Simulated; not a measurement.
Before relaxation, 1 CHF3 a cell, upright, over a hollow N-Al site (AlN, P6_3mc (No. 186), (0 0 1) face):

```yaml
crystal:
  lattice:
    - [6.21883, 0.00000, 0.00000]
    - [-3.10942, 5.38567, 0.00000]
    - [0.00000, 0.00000, 28.29655]
  atoms:
    - { symbol: N, position: [0.16667, 0.33333, 0.28272] }
    - { symbol: N, position: [0.16667, 0.83333, 0.28272] }
    - { symbol: N, position: [0.66667, 0.33333, 0.28272] }
    - { symbol: N, position: [0.66667, 0.83333, 0.28272] }
    - { symbol: Al, position: [0.33333, 0.16667, 0.30350] }
    - { symbol: Al, position: [0.33333, 0.66667, 0.30350] }
    - { symbol: Al, position: [0.83333, 0.16667, 0.30350] }
    - { symbol: Al, position: [0.83333, 0.66667, 0.30350] }
    - { symbol: N, position: [0.33333, 0.16667, 0.37070] }
    - { symbol: N, position: [0.33333, 0.66667, 0.37070] }
    - { symbol: N, position: [0.83333, 0.16667, 0.37070] }
    - { symbol: N, position: [0.83333, 0.66667, 0.37070] }
    - { symbol: Al, position: [0.16667, 0.33333, 0.39148] }
    - { symbol: Al, position: [0.16667, 0.83333, 0.39148] }
    - { symbol: Al, position: [0.66667, 0.33333, 0.39148] }
    - { symbol: Al, position: [0.66667, 0.83333, 0.39148] }
    - { symbol: N, position: [0.16667, 0.33333, 0.46054] }
    - { symbol: N, position: [0.16667, 0.83333, 0.46054] }
    - { symbol: N, position: [0.66667, 0.33333, 0.46054] }
    - { symbol: N, position: [0.66667, 0.83333, 0.46054] }
    - { symbol: Al, position: [0.33333, 0.16667, 0.47769] }
    - { symbol: Al, position: [0.33333, 0.66667, 0.47769] }
    - { symbol: Al, position: [0.83333, 0.16667, 0.47769] }
    - { symbol: Al, position: [0.83333, 0.66667, 0.47769] }
    - { symbol: N, position: [0.33333, 0.16667, 0.54767] }
    - { symbol: N, position: [0.33333, 0.66667, 0.54767] }
    - { symbol: N, position: [0.83333, 0.16667, 0.54767] }
    - { symbol: N, position: [0.83333, 0.66667, 0.54767] }
    - { symbol: Al, position: [0.16667, 0.33333, 0.56593] }
    - { symbol: Al, position: [0.16667, 0.83333, 0.56593] }
    - { symbol: Al, position: [0.66667, 0.33333, 0.56593] }
    - { symbol: Al, position: [0.66667, 0.83333, 0.56593] }
    - { symbol: F, position: [0.00000, 0.00000, 0.63167] }
    - { symbol: C, position: [0.96406, 0.08851, 0.67396] }
    - { symbol: F, position: [0.14492, 0.33455, 0.67939] }
    - { symbol: F, position: [0.97867, 0.95075, 0.71084] }
    - { symbol: H, position: [0.77828, 0.07268, 0.67396] }
```

All numbers below come from an electronic-structure code, DFT PBE+D3(BJ), scalar-relativistic, plane waves, PAW. Plane waves to 420 eV, a k mesh through Γ of 3×3×1 on the computed 37-atom cell and Gaussian smearing (0.05 eV); no spin polarisation. A dipole correction removes the field between periodic images along c.

Atoms 1, 2, 3, 4, 5, 6, 7, 8, 9, 10, 11, 12, 13, 14, 15, 16 (counted from 1) are held. The cell is fixed. Force threshold 0.04 eV/Å.

Question: Where does it end?

Answer: The energy falls by 0.854 eV in 26 steps, to:

```
CELL_PARAMETERS angstrom
6.21883 0.00000 0.00000
-3.10942 5.38567 0.00000
0.00000 0.00000 28.29655
ATOMIC_POSITIONS crystal
N 0.16667 0.33333 0.28272
N 0.16667 0.83333 0.28272
N 0.66667 0.33333 0.28272
N 0.66667 0.83333 0.28272
Al 0.33333 0.16667 0.30350
Al 0.33333 0.66667 0.30350
Al 0.83333 0.16667 0.30350
Al 0.83333 0.66667 0.30350
N 0.33333 0.16667 0.37070
N 0.33333 0.66667 0.37070
N 0.83333 0.16667 0.37070
N 0.83333 0.66667 0.37070
Al 0.16667 0.33333 0.39148
Al 0.16667 0.83333 0.39148
Al 0.66667 0.33333 0.39148
Al 0.66667 0.83333 0.39148
N 0.16763 0.33374 0.46322
N 0.16143 0.83055 0.46080
N 0.66893 0.33788 0.46025
N 0.66879 0.83114 0.46009
Al 0.33787 0.16311 0.47624
Al 0.33825 0.67477 0.47644
Al 0.82570 0.16263 0.47626
Al 0.83112 0.66605 0.48135
N 0.33453 0.16571 0.54546
N 0.33510 0.66845 0.54549
N 0.83212 0.16571 0.54443
N 0.83037 0.66568 0.55645
Al 0.16636 0.33310 0.54678
Al 0.17958 0.83926 0.56644
Al 0.65807 0.31247 0.56981
Al 0.65650 0.84725 0.57205
F 0.17172 0.30008 0.64565
C 0.01986 0.30974 0.68000
F 0.02373 0.52758 0.67479
F 0.11810 0.30837 0.72208
H 0.83039 0.15213 0.67520
```

The end is the local minimum or symmetric point that this start leads to.

Spin polarisation was left out, and a magnetic state may lie lower.

Wall time of the runs: PBE+D3(BJ) cell relaxation (4 atoms), 12 s on 2 threads; PBE+D3(BJ) relaxation (2 runs, 32 to 37 atoms), 91 s to 16 min each on 2 to 4 threads. They ran on Arm Neoverse V1. Launch command of the longest: `dft run input.yaml --threads 4 --pin off --max-ram 10240MiB --backend cpu --events-out ev --progress --plain --runs-dir out`. This isn't a like-for-like benchmark. The hosts were shared with other jobs. The program was a development build.
